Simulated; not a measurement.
**Relaxing Bi2Rh**

Computed with DFT PBE, scalar-relativistic, plane waves, PAW. Cutoff 420 eV, Γ-centred k mesh, Gaussian smearing, no spin polarisation in the final step.

This is the end of a relaxation of cell and atoms.

```
Bi Rh
1.0
     7.01716    0.00000    0.00000
     0.00000    6.91321    0.00000
    -3.23573    0.00000    6.28008
Bi Rh
8 4
Direct
  0.34731 0.35808 0.17336
  0.65269 0.85808 0.32664
  0.65269 0.64192 0.82664
  0.34731 0.14192 0.67336
  0.14504 0.64195 0.37297
  0.85496 0.14195 0.12703
  0.85496 0.35805 0.62703
  0.14504 0.85805 0.87297
  0.27279 0.99874 0.28792
  0.72721 0.49874 0.21208
  0.72721 0.00126 0.71208
  0.27279 0.50126 0.78792
```

Energies over the elements count from the elements' standard structures at the same level, with no empirical corrections.

(1) What space group does it have?

(2) How far does it lie from the elements in energy?

(3) Is it a metal?

Results:

(1) P2_1/c (No. 14). Conventional cell: a = 7.017 Å, b = 6.913 Å, c = 7.065 Å, β = 117.3°. Bi on Wyckoff site e (4 atoms of the primitive cell) is coordinated by 3 Rh at 2.71–2.74 Å and 1 Bi at 3.11 Å; Bi on Wyckoff site e (4 atoms of the primitive cell) is coordinated by 3 Rh at 2.78–2.82 Å and 1 Bi at 3.11 Å; around Rh lie 6 Bi at 2.71–2.82 Å and 1 Rh at 3.22 Å.

(2) -0.18 eV/atom.

(3) Yes, bands cross the Fermi level on the 6×6×6 mesh.

The final run used a 6×6×6 mesh on its 12-atom cell and 0.10 eV smearing. For metals, differences of a few meV/atom aren't resolved. Spin–orbit coupling is left out.

Cost: 3 runs of about 10 core-minutes in all, on Intel Xeon 6975P-C (Granite Rapids) (shared hosts).